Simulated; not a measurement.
Crystal: ZrO2.

```xyz
9
Lattice="5.4206 0.0000 0.0000 -1.9381 5.0684 0.0000 -1.7099 -2.4858 4.8866" Properties=species:S:1:pos:R:3 pbc="T T T"
Zr    2.7103    0.0000    0.0000
Zr    1.2618    2.8994    2.4417
Zr    0.5109   -0.3168    2.4449
O    -0.2266    3.6168    1.1261
O     4.1879   -0.5494    1.3953
O     0.0888    1.3992    3.4798
O    -2.4152    3.1320    3.4912
O     1.6838    1.1833    1.4068
O     1.9992   -1.0342    3.7605
```

The cell comes from a database or a generator and needn't be the stable form of this composition.

Base run:

```yaml
Program: an electronic-structure code
Functional: r2SCAN
Potentials_or_basis: built-in PAW
Cutoff: "500 eV (not typed: the program's choice for these potentials)"
k_mesh: 5 × 5 × 5
Occupations: fermi-dirac, width 0.05 eV
Spin: no spin polarisation
Hubbard_terms: Zr d U = 2 eV
```

Its results: band gap on the k mesh 5.00 eV, indirect (least direct gap 5.37 eV); pressure 1.5 GPa; largest force 0.065 eV/Å.

The run is repeated on the same cell with these changes: hubbard terms from Zr d U = 2 eV to Zr d U = 4 eV. What comes out?

Band gap on the k mesh 5.41 eV, indirect (least direct gap 5.60 eV); pressure 3.5 GPa; largest force 0.120 eV/Å.

Caveats: odd divisions of the mesh miss points on the zone boundary, where band edges often lie, so the gap on the mesh can be too wide; the PAW data sets come from PBE, with cores solved anew for the run's functional, which leaves a small shift of forces and pressure; the density of states is complete only up to the lowest level of the last band computed.

A k mesh can miss the band edges.

Run times: of two timed runs behind this (inputs of 9 atoms), the shorter took 38 s of wall time and the longer 40 s, on 4 threads of Intel Xeon Platinum 8175M (Skylake/Cascade Lake). Launch command: `dft run input.yaml --threads 4 --pin off --max-ram 11264MiB --backend cpu --events-out ev --progress --plain --runs-dir out`. The hosts were shared, and the program was a development build.
